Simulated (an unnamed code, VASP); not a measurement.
**CdS: VASP beside the unnamed code**

```
Cd S
1.0
     0.00000    2.91650    2.91650
     2.91650    0.00000    2.91650
     2.91650    2.91650    0.00000
Cd S
1 1
Direct
  0.00000 0.00000 0.00000
  0.25000 0.25000 0.25000
```

Alike in both runs: task relaxation of cell and atoms; functional PBE; dispersion D3(BJ); k mesh 8 × 8 × 8; occupations gaussian, width 0.02 eV; no spin polarisation.

```csv
,VASP,unnamed code
version,VASP 6.6.1,unnamed code
potentials or method,"VASP PAW PBE potentials, release 64 (Cd, S)","scalar-relativistic, plane waves, PAW"
plane-wave cutoff (eV),600,420
valence electrons in the cell,18,26
```

```tsv
	VASP	unnamed code	unnamed code less VASP
gap on the k mesh at the Fermi level, each at its own relaxed structure (eV)	1.12	1.12	+0.008
relaxed volume (Å³/atom)	25.19	25.05	-0.139
relaxed cell length with the largest relative difference (Å)	4.146	4.138	-0.0076
energy change over the relaxation (meV/atom)	-1	0	+0.6
```

The two sets of potentials don't hold the same shells in valence.

Zero-point motion and thermal expansion aren't in these numbers.

Cost of the runs:

- unnamed code: 13 s of wall time on 1 thread of an Arm Neoverse N1, started by `dft run input.yaml --threads 1 --pin off --max-ram 2560MiB --backend cpu --events-out ev --progress --plain --runs-dir out`.

Each run was timed once on a shared host, so it is rough. The unnamed code's time covers its whole relaxation, of 3 steps. The unnamed code was a development build. These times show the scale of the cost.
